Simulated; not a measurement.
## Which start gave this state of EuIn2Au?

We look at EuIn2Au: an experimental structure (space group Cmcm), with 8 atoms per cell. Source: COD entry 7209385; the sample's temperature and pressure aren't taken into account, and it need not be the stable phase.

```
In Au Eu
1.0
     2.34050   -5.52750    0.00000
     2.34050    5.52750    0.00000
     0.00000    0.00000    7.53500
In Au Eu
4 2 2
Direct
  0.63636 0.36364 0.55237
  0.36364 0.63636 0.05237
  0.36364 0.63636 0.44763
  0.63636 0.36364 0.94763
  0.21054 0.78946 0.75000
  0.78946 0.21054 0.25000
  0.92407 0.07593 0.75000
  0.07593 0.92407 0.25000
```

Atoms are numbered from 1 in the order listed.

All numbers below come from DFT, PBE+U, PAW, plane waves, scalar-relativistic in a development build ahead of 0.2.0.

```
Hubbard term (Dudarev form) : U − J = 4.8 eV on Eu f, on Löwdin-orthonormalised all-electron atomic orbitals
Plane-wave cutoff           : 420 eV
k-point mesh                : 5×5×3 (Γ-centred)
Occupations                 : Fermi–Dirac smearing, 0.1 eV
```

The total moment includes the space between the atomic spheres.

Spin–orbit coupling is left out, so orbital moments of the f shell are missing. A static U favours moments and orbital order; the result depends on U and need not be the measured state. The U is a test value, not one fitted to this metal, and a U on a metal's d shells tends to overstate moments.

The mesh is too coarse to rank close states of a metal with certainty: differences of some tens of meV/atom may change, at times in sign.

In a plain SCF nothing is tried after convergence.

One run gave this history:

| iteration | Harris–Foulkes energy + 66238 (eV) | largest residual (eV) | M (μB) | absolute moment (μB) |
| --- | --- | --- | --- | --- |
| 1 | 0.3469 | 8.25e+02 | 7.77 | 8.06 |
| 2 | -100.2496 | 6.90e+02 | 8.06 | 8.27 |
| 3 | -11.9807 | 5.05e+02 | 7.80 | 8.03 |
| 4 | -837.1198 | 3.92e+03 | 0.12 | 0.39 |
| 5 | -2.5559 | 6.91e+02 | 7.06 | 7.14 |
| 6 | 29.9865 | 5.82e+00 | 7.20 | 7.32 |
| 7 | -63.9648 | 8.16e+02 | 6.94 | 7.02 |
| 13 | 20.6689 | 2.92e+02 | 7.39 | 7.50 |
| 19 | 24.0383 | 4.21e+00 | 9.00 | 9.11 |
| 25 | 17.9668 | 1.27e+00 | 8.16 | 8.48 |
| 31 | 17.6989 | 6.63e-02 | 8.35 | 8.68 |
| 37 | 17.3523 | 1.36e-01 | 8.53 | 8.96 |
| 43 | 17.0768 | 1.18e+00 | 8.66 | 9.24 |
| 49 | 17.1158 | 2.83e-01 | 8.49 | 9.11 |
| 55 | 17.0987 | 5.56e-02 | 8.44 | 9.08 |
| 61 | 17.0342 | 4.57e-01 | 8.67 | 9.21 |
| 67 | 16.9544 | 1.71e-01 | 8.74 | 9.28 |
| 73 | 15.2336 | 4.94e-02 | 10.44 | 10.75 |
| 79 | 15.2027 | 1.81e-08 | 10.53 | 10.82 |

It ended magnetic with very unequal moments on like atoms, site moments Eu7 6.92, Eu8 3.22 μB, total 10.53 μB per cell, no gap on the k-mesh.

Task: These set-ups ended in different states. Which one gave the run above?
A. spin on, no moments given (the program may seed its own), plain SCF
B. a moment on one site alone, plain SCF [Eu7 7.00 μB]
C. opposed moments +-, plain SCF [Eu7 7.00, Eu8 -7.00 μB]

Result: B. The others ended as follows, with energies against this run: “spin on, no moments given (the program may seed its own), plain SCF” ferromagnetic, -516 meV/atom; “opposed moments +-, plain SCF” antiferromagnetic, -514 meV/atom.

Time and hardware: 3 timed runs behind this (inputs of 8 atoms) took 23 s to 5.5 min of wall time each, on 2 threads (processor not recorded).
